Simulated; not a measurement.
# TiAl2O5: O-17 NMR of the central transition

Cell: a Materials Project structure (computed, not necessarily an observed phase), taken as it stands.

```cif
data_TiAl2O5
_symmetry_space_group_name_H-M 'Cmcm'
_symmetry_Int_Tables_number 63
_cell_length_a 3.5924
_cell_length_b 9.3433
_cell_length_c 9.6664
_cell_angle_alpha 90.000
_cell_angle_beta 90.000
_cell_angle_gamma 90.000
loop_
_atom_site_label
_atom_site_type_symbol
_atom_site_symmetry_multiplicity
_atom_site_Wyckoff_symbol
_atom_site_fract_x
_atom_site_fract_y
_atom_site_fract_z
Ti Ti 4 c 0.5000 0.1845 0.7500
Al Al 8 f 0.5000 0.1406 0.4442
O7 O 8 f 0.5000 0.3125 0.5663
O11 O 8 f 0.5000 0.0444 0.6167
O13 O 4 c 0.5000 0.7652 0.7500
```

One atom of each set is listed; the run and its k-mesh use a cell of 16 atoms with edges of 5.01, 5.01, 9.67 Å.

Method: Kohn–Sham DFT, PBE, plane waves and PAW, scalar-relativistic, 420 eV cutoff, Γ-centred 6×6×2 k-points, Fermi–Dirac smearing 0.02 eV.

O-17 has I = 5/2 and Q = -25.58 mb (Pyykkö 2018); at 14.1 T its Larmor frequency is ν₀ = 81.4 MHz. Only the quadrupole interaction is simulated: positions count from each site's isotropic chemical shift, and J coupling is left out, as are shift anisotropy and dipolar coupling, which fast spinning averages.

(1) What does the O-17 spectrum (fast magic-angle spinning) show for each site?

Answers

(1) 

```tsv
site	first shell	C_Q (MHz)	η	P_Q (MHz)	δ_QIS (ppm)	breadth (kHz)
O7	3 Al at 1.85–1.99 Å, 1 Ti at 2.14 Å	-1.25	0.31	1.27	-1.47	0.274
O11	2 Al at 1.83–1.89 Å, 1 Ti at 1.84 Å	-0.933	0.08	0.934	-0.790	0.141
O13	2 Ti at 1.95 Å, 2 Al at 2.07 Å	1.39	0.57	1.47	-1.95	0.368
```

δ_QIS = −(ν_Q²/30ν₀²)[I(I+1) − 3/4](1 + η²/3) × 10⁶ ppm with ν_Q = 3|C_Q|/[2I(2I−1)]; it falls as 1/B₀² in ppm, and the breadth as 1/B₀ in kHz.

At this cell the PBE pressure is 6 GPa, so with PBE the cell would grow if it were relaxed. The entry's cell may itself be off. The largest force is 0.3 eV/Å, so the atoms aren't at the calculated equilibrium and relaxing them would move these values.

Timing: the run behind this (16 atoms in its input) needed 22 s (wall time) on one thread of AMD EPYC 7R43 (Zen 3). The command was `dft run input.yaml --threads 1 --pin off --max-ram 2560MiB --backend cpu --events-out ev --progress --plain --runs-dir out`. The host was shared with other jobs. The program was a development build.
